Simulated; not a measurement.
# TiS2 (P-3m1): reference runs

Aim: a first look at TiS2 with PBE, on the cell as given and on a disturbed one.

Everything below comes from runs of the program. Logs are shortened: lines on timing, memory, paths and dates and some standing lists are left out, and cuts for length are marked.

### 1 The structure

Symmetry: P-3m1, No. 164, trigonal system. Conventional cell: a = 3.412 Å, b = 3.412 Å, c = 5.695 Å, α = 90.00°, β = 90.00°, γ = 120.00°. Ti (site symmetry -3m) has 6 S at 2.43 Å as nearest neighbours. Around S (site symmetry 3m) lie 3 Ti at 2.43 Å.

### 2 Single point, PBE

input.yaml

```yaml
crystal:
  lattice:
    - [3.412, 0.0, 0.0]
    - [-1.706, 2.9548786777, 0.0]
    - [0.0, 0.0, 5.695]
  atoms:
    - { symbol: Ti, position: [0.0, 0.0, 0.0] }
    - { symbol: S, position: [0.6666666667, 0.3333333333, 0.75] }
    - { symbol: S, position: [0.3333333333, 0.6666666667, 0.25] }
hamiltonian:
  xc: pbe
  pseudopotentials: { kind: paw }
kpoints:
  mp_grid: { grid: [9, 9, 5] }
scf:
  occupations: { method: fermi_dirac, width: 0.05 }
output:
  forces: true
  stress: true
  eigenvalues: true
  write_density: true
  write_potential: true
  elf: true
  volumetric_format: npy
```

Potentials or basis: built-in PAW.

Run with:

```console
> dft run input.yaml --threads 2 --pin off --max-ram 5120MiB --backend cpu --events-out ev --progress --plain --runs-dir out
```

What it wrote:

```text
Warning: RAYON_NUM_THREADS=2 ignored (pool sized by the plan → 2); use --threads N
Engine: dft, aarch64-unknown-linux-gnu
Pseudopotentials: kind: paw
Pseudopotential: Ti, paw, valence charge 12, recommended cutoff 420 eV (normal), Ti.paw
Pseudopotential: S, paw, valence charge 6, recommended cutoff 420 eV (normal), S.paw
Functional definition: PBE
  parameter kappa = 0.804
  parameter beta = 0.06672455060314922
  exchange = pbe_x(kappa = kappa, mu = beta*pi^2/3)
  correlation = pbe_c(beta = beta)
Crystal: 3 atoms, lattice volume = 57.417 Å³
Basis set: ecut = 420 eV, 1123 PW (Γ), exchange–correlation on 48×48×80 points (8 copies of the dense FFT grid, shifted against one another)
Bands: 16, of which v1, the nominal top of the filled ones, is band 12 counted from 1 (11 counted from 0)
Symmetry: 12 space group operations
Space group: P-3m1 (ITA 164), of the structure as read, at distance tolerance 3.9e-5 Å
k-points: 50 of 405
Non-local potential: Ti, projectors of the file, l = 0: 3, l = 1: 2, l = 2: 3, l = 3: 1
Non-local potential: S, projectors of the file, l = 0: 2, l = 1: 2, l = 2: 2
PAW form: soft (Blöchl's): semilocal exchange-correlation on the pseudo side does not see the compensation charge
PAW one-centre angular grid: Ti, 590 points (default); XC on 64 Gauss nodes
PAW one-centre angular grid: S, 110 points (default); XC on 64 Gauss nodes
Initial density: superposition of atomic densities (neutral atoms: chi_scale 0, normalization atom), corrected by the library's trained network
Initial wavefunctions: pseudopotential atomic-orbital guess
Functional: x = pbe(κ = 0.804, μ = 0.2195149727645171), c = pbe(β = 0.06672455060314922)
SCF iter   1: F=—  HF=-4307.666181 eV  |F-HF|=—  |Δ(HF+E_count)|=         —  Δρ=3.50e-3  dr2=1.23e-2  ethr=1.77e-3  ⟨swp⟩=5.0  Hψ=4325  notcnv=0
preconditioner: auto → Kerker (q_TF=auto, 2.359 Å⁻¹)  [metal: Δε(μ)=0.046 eV  Ē_g=7.004 eV  σ=0.050 eV  W_gap=0.22  n_scr=10 (ndim 8)  ℏωp=19.6 eV  f_vac=0.009  D(μ)=0.54/eV (n_scr^D=2)]
SCF iter   2: F=—  HF=-4307.664938 eV  |F-HF|=—  |Δ(HF+E_count)|=   1.24e-3  Δρ=1.70e-3  dr2=3.08e-3  ethr=5.14e-5  ⟨swp⟩=1.2  Hψ=1210  notcnv=0
SCF iter   3: F=—  HF=-4307.664877 eV  |F-HF|=—  |Δ(HF+E_count)|=   6.14e-5  Δρ=2.00e-4  dr2=6.70e-5  ethr=1.29e-5  ⟨swp⟩=2.0  Hψ=886  notcnv=0
SCF iter   4: F=—  HF=-4307.664901 eV  |F-HF|=—  |Δ(HF+E_count)|=   2.37e-5  Δρ=6.74e-5  dr2=4.13e-6  ethr=2.79e-7  ⟨swp⟩=2.3  Hψ=1102  notcnv=0
SCF iter   5: F=—  HF=-4307.664901 eV  |F-HF|=—  |Δ(HF+E_count)|=   6.72e-7  Δρ=1.91e-5  dr2=5.97e-7  ethr=1.72e-8  ⟨swp⟩=2.0  Hψ=1085  notcnv=0
SCF iter   6: F=-4307.664902 eV  HF=-4307.664902 eV  |F-HF|=6.50e-9  |Δ(HF+E_count)|=   1.97e-7  Δρ=5.26e-6  dr2=3.59e-8  ethr=4.17e-10  ⟨swp⟩=8.0  Hψ=4848  notcnv=0
SCF 1 converged in 6 iterations: F = -4307.664902 eV  dr2 = 3.59e-8
SCF converged after 6 iterations
Free energy (F): -4307.664902 eV
Harris-Foulkes:  -4307.664902 eV  (|F-HF|=6.50e-9)
Internal energy: -4307.659815 eV  (E = F + TS)
E sigma→0 (E₀):  -4307.662358 eV
Entropy (-TS):   -0.005087 eV (-1.696 meV/atom)
Fermi energy:    7.804236 eV
--- Per-component energies (eV) ---
  E_band       = -214.786520
  E_kinetic    = 485.007183
  E_local      = -1567.967428  (includes V_loc(G=0)·N_el)
  E_nonlocal   = 62.737957
  E_hartree    = 640.816821
  E_xc         = -292.375550
  E_vxc        = -297.715045  (∫ρ·V_xc dr)
  E_paw        = -2246.777464  (= ΣΔE_a)
  E_vpaw       = -178.486667  (= ΣTr[D̂ρ^β])
  E_aug_tail   = 0.000133  (compensation charges beyond the density's cutoff)
  E_ewald      = -1389.101467
  E_smearing   = -0.005087  (= −TS)
  E_closure    = -0.000000  (closes the sum)
  Σ components = -4307.664902   (vs F -4307.664902, Δ=0.00e0)
--- Forces (eV/Å), atoms counted from 1 ---
  atom   1  Ti    -0.00000000     0.00000000     0.00000000
  atom   2  S      0.00000000    -0.00000000     0.13313754
  atom   3  S     -0.00000000     0.00000000    -0.13313754
  max |Σ_I F_I| component: 1.85e-17 eV/Å
--- Stress (GPa, compression-positive) ---
        0.050324       0.000000       0.000000
        0.000000       0.050324      -0.000000
        0.000000      -0.000000       1.065214
  P = ⅓ Tr σ = 0.3886 GPa (3.886 kbar)
--- Band table (eV; the first three rows and the last of 50) ---
  k-point 0: bands = ["-49.8318", "-26.0600", "-26.0168", "-26.0168", "-5.9537", "-4.2710", "2.4711", "5.0299", "5.0299", "7.7734", "7.8690", "7.8690", "8.2935", "8.2935", "8.7093", "11.2387"]
  k-point 1: bands = ["-49.8318", "-26.0601", "-26.0168", "-26.0168", "-5.8572", "-4.4448", "2.8448", "5.0450", "5.0450", "6.9427", "7.8059", "7.8059", "8.2881", "8.2881", "9.0518", "11.3414"]
  k-point 2: bands = ["-49.8318", "-26.0602", "-26.0168", "-26.0168", "-5.6352", "-4.7836", "3.7244", "5.0703", "5.0703", "5.6776", "7.7090", "7.7090", "8.2776", "8.2776", "9.2721", "11.5084"]
  k-point 49: bands = ["-49.8185", "-26.1052", "-26.1052", "-26.0315", "-4.0715", "-4.0715", "3.4456", "3.4456", "3.9124", "4.8693", "5.5664", "5.5664", "8.9716", "9.2912", "9.2912", "11.3610"]
```

rho_z.tsv:

```text
# z_ang	rho[e/angstrom^3]
# format = dft-planar-average/11
# lattice	3.412000000	0.000000000	0.000000000
# lattice	-1.706000000	2.954878678	0.000000000
# lattice	0.000000000	0.000000000	5.695000000
# sites	3
# site	22	0.000000000	0.000000000	0.000000000
# site	16	1.706000000	0.984959559	4.271250000
# site	16	0.000000000	1.969919118	1.423750000
0.000000	1.128233e0
0.142375	1.077838e0
0.284750	9.313448e-1
0.427125	7.258838e-1
0.569500	5.405940e-1
0.711875	4.395039e-1
[... 32 lines left out ...]
5.410250	9.313448e-1
5.552625	1.077838e0
```

It took 1.6 s on 2 threads of Arm Neoverse V1, shared host; peak memory 0.34 GiB.

Results:

| Item | Value |
| --- | --- |
| Free energy | -4307.6649 eV |
| Pressure | 0.4 GPa |
| Largest force | 0.133 eV/Å |
| Band gap on the k mesh | none (metal or under the smearing width) |

Forces in eV/Å, atoms in the order of the input:
```
Ti   0.000  0.000  0.000
S    0.000  0.000  0.133
S    0.000  0.000 -0.133
```

Stress tensor (GPa, compression positive):
```
0.05 0.00 0.00
0.00 0.05 0.00
0.00 0.00 1.07
```

Levels at points of the mesh, in eV from the Fermi level:
```
           k point  band 9  band 10  band 11  band 12  band 13  band 14  band 15  band 16
(0.00, 0.00, 0.00)   -2.77    -0.03     0.06     0.06     0.49     0.49     0.91     3.43
```

### 3 Single point, PBE (atoms moved at random, drawn with an rms of 0.05 Å)

input.yaml

```yaml
crystal:
  lattice:
    - [3.412, 0.0, 0.0]
    - [-1.706, 2.9548786777, 0.0]
    - [0.0, 0.0, 5.695]
  atoms:
    - { symbol: Ti, position: [0.017796, -0.002728, -0.000224] }
    - { symbol: S, position: [0.669404, 0.332651, 0.749459] }
    - { symbol: S, position: [0.339829, 0.659527, 0.255537] }
hamiltonian:
  xc: pbe
  pseudopotentials: { kind: paw }
kpoints:
  mp_grid: { grid: [9, 9, 5] }
scf:
  occupations: { method: fermi_dirac, width: 0.05 }
output:
  forces: true
  stress: true
  eigenvalues: true
```

Potentials or basis: built-in PAW.

Run with:

```console
> dft run input.yaml --threads 2 --pin off --max-ram 5120MiB --backend cpu --events-out ev --progress --plain --runs-dir out
```

Run time: 6.9 s. Hardware: 2 threads of Arm Neoverse V1, shared host; peak memory 0.48 GiB.

Results (log left out):

| Property | Result |
| --- | --- |
| Free energy | -4307.6521 eV |
| Pressure | -0.5 GPa |
| Largest force | 0.453 eV/Å |
| Band gap on the k mesh | none (metal or under the smearing width) |

Forces on the atoms (eV/Å):
```
Ti  -0.062 -0.008  0.215
S    0.112 -0.047  0.232
S   -0.050  0.055 -0.447
```

Stress tensor (GPa, compression positive):
```
-0.70  0.19 -0.61
 0.19 -0.53  0.38
-0.61  0.38 -0.42
```

Levels at points of the mesh, in eV from the Fermi level:
| k point | band 10 | band 11 | band 12 | band 13 | band 14 | band 15 |
| --- | --- | --- | --- | --- | --- | --- |
| (0.00, 0.00, 0.00) | -0.01 | 0.04 | 0.06 | 0.56 | 0.58 | 0.89 |
